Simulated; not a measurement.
Theory: DFT PBE, scalar-relativistic, plane waves, PAW. All cells share a 420 eV cutoff and Γ-centred k meshes spaced at most about 0.3 Å⁻¹ (about 0.25 or finer for metals, 2π included). No spin polarisation in the final relaxations.

Temperature and zero-point effects are left out.

Two forms of AlGaAs₂ were relaxed alike.

A.

```cif
data_structure
_symmetry_space_group_name_H-M 'Pmma'
_symmetry_Int_Tables_number 51
_cell_length_a 5.2053
_cell_length_b 10.6682
_cell_length_c 2.7731
_cell_angle_alpha 90.000
_cell_angle_beta 90.000
_cell_angle_gamma 90.000
_cell_volume 153.99
loop_
_atom_site_label
_atom_site_type_symbol
_atom_site_symmetry_multiplicity
_atom_site_Wyckoff_symbol
_atom_site_fract_x
_atom_site_fract_y
_atom_site_fract_z
_atom_site_occupancy
Al1 Al 2 e 0.25000 0.00000 0.24774 1
Ga1 Ga 2 f 0.25000 0.50000 0.24690 1
As1 As 4 k 0.75000 0.75353 0.90888 1
```

B.

```cif
data_structure
_symmetry_space_group_name_H-M 'Pc'
_symmetry_Int_Tables_number 7
_cell_length_a 3.8916
_cell_length_b 4.9967
_cell_length_c 11.1905
_cell_angle_alpha 90.000
_cell_angle_beta 107.753
_cell_angle_gamma 90.000
_cell_volume 207.24
loop_
_atom_site_label
_atom_site_type_symbol
_atom_site_symmetry_multiplicity
_atom_site_Wyckoff_symbol
_atom_site_fract_x
_atom_site_fract_y
_atom_site_fract_z
_atom_site_occupancy
Al1 Al 2 a 0.07861 0.25096 0.77649 1
Ga1 Ga 2 a 0.92088 0.79421 0.85135 1
As1 As 2 a 0.49992 0.48226 0.67349 1
As2 As 2 a 0.50323 0.53299 0.94907 1
```

Problem. Which would you expect to be lower, and how large is the difference?

Solution. B is lower, by 26 meV/atom. A has space group Pmma (No. 51), 19.2 Å³/atom and no gap on its mesh; B has space group Pc (No. 7), 25.9 Å³/atom and no gap. Counting As atoms around Al and Ga (those within 1.25 times the shortest such distance or 1.15 times the sum of covalent radii), A has Al 2, Ga 2 and B has Al 3, Ga 3. B holds As–As pairs (shortest 2.52 Å); in A the shortest As–As distance is 2.65 Å, near bonding range too. The lower one is the more open, so pressure narrows the difference. Both come from invented guesses. A third cell relaxed alike, in R3m (a Materials Project cell), lies 0.44 eV/atom below the lower of the two.

Run times: 3 of the runs behind this (PBE cell relaxation; inputs of 4 to 8 atoms) needed 88 s to 4.3 min of wall time each, on one thread of Intel Xeon Platinum 8559C (Emerald Rapids). Launch command: `dft run input.yaml --threads 1 --pin off --max-ram 2560MiB --backend cpu --events-out ev --progress --plain --runs-dir out`. The hosts were shared, and the program was a development build.
